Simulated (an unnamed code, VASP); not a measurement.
**CuO in VASP and in the unnamed code**

INCAR

```
PREC     = Accurate       # precision mode
ENCUT    = 520            # plane-wave cutoff, eV
EDIFF    = 1E-6           # SCF threshold, eV
ISMEAR   = -1             # smearing method
SIGMA    = 0.05           # smearing width, eV
LREAL    = F              # projectors in reciprocal space
LASPH    = T              # aspherical terms in the spheres
NELM     = 60             # most SCF steps
ALGO     = Normal         # electronic algorithm
ISIF     = 2              # what is computed and relaxed
LWAVE    = F              # write WAVECAR
LCHARG   = T              # write CHGCAR
GGA      = PE             # functional
LELF     = T              # ELF
LVHAR    = T            
NBANDS   = 25             # bands
```

File KPOINTS:

```
regular mesh
0
Gamma
  9 9 5
```

The input POSCAR:

```
CuO
1.0
    2.8405840181      0.0000000000      0.0000000000
    0.0385446830      2.8403655272      0.0000000000
    0.0172589332      0.0170118330      5.1063800938
Cu O
2 2
Direct
    0.0000000000      0.5000000000      0.0000000000
    0.5000000000      0.0000000000      0.5000000000
    0.9984239700      0.0016717800      0.7498871000
    0.0015760300      0.9983282200      0.2501129000
```

File input.yaml:

```yaml
crystal:
  lattice:
    - [2.8405840181, 0.0, 0.0]
    - [0.038544683, 2.8403655272, 0.0]
    - [0.0172589332, 0.017011833, 5.1063800938]
  atoms:
    - { symbol: Cu, position: [0.0, 0.5, 0.0] }
    - { symbol: Cu, position: [0.5, 0.0, 0.5] }
    - { symbol: O, position: [0.99842397, 0.00167178, 0.7498871] }
    - { symbol: O, position: [0.00157603, 0.99832822, 0.2501129] }
hamiltonian:
  xc: pbe
  pseudopotentials: { kind: paw }
kpoints:
  mp_grid: { grid: [9, 9, 5] }
scf:
  occupations: { method: fermi_dirac, width: 0.05 }
output:
  forces: true
  stress: true
  eigenvalues: true
  write_density: true
  write_potential: true
  elf: true
  volumetric_format: npy
```

The cell comes from a database or a generator and needn't be the stable form of this composition.

Alike in both runs: task single point; functional PBE; k mesh 9 × 9 × 5; occupations fermi-dirac, width 0.05 eV; no spin polarisation.

|  | VASP | unnamed code |
| --- | --- | --- |
| version | VASP 6.6.1 | unnamed code |
| potentials or method | VASP PAW PBE potentials, release 64 (Cu, O) | unnamed-code PAW |
| plane-wave cutoff (eV) | 520 | 420 |
| valence electrons in the cell | 34 | 50 |

VASP gave:

```
gap on the k mesh at the Fermi level (eV)       : none
pressure (GPa)                                  : 14.7
largest component of the traceless stress (GPa) : 1.18
rms of the force components (eV/Å)              : 0.005
```

Question: What did the unnamed code give for the same quantities?

Answer: gap on the k mesh at the Fermi level (eV): none; pressure (GPa): 13.8; largest component of the traceless stress (GPa): 0.79; rms of the force components (eV/Å): 0.005.

Atom by atom the forces differ by 0.001 eV/Å (rms over components). A gap of «none» marks a metal or a gap that the smearing closes. The functional is the same, so the differences come from potentials, cutoffs and numerics. The two sets of potentials don't hold the same shells in valence.

Caveats: the run has no spin polarisation; semilocal functionals often make such compounds metallic where correlation or magnetic order opens a gap, which also shifts bond lengths; the pressure holds a Pulay correction of +0.7 GPa for the finite cutoff (unnamed code).

Run times:

- unnamed code: 9.5 s of wall time on 2 threads of an AMD EPYC 7R43 (Zen 3), started by `dft run input.yaml --threads 2 --pin off --max-ram 5120MiB --backend cpu --events-out ev --progress --plain --runs-dir out`.

Each run was timed once on a host shared with other jobs, which can slow it. A run may also have computed things that aren't shown. The unnamed code was a development build.
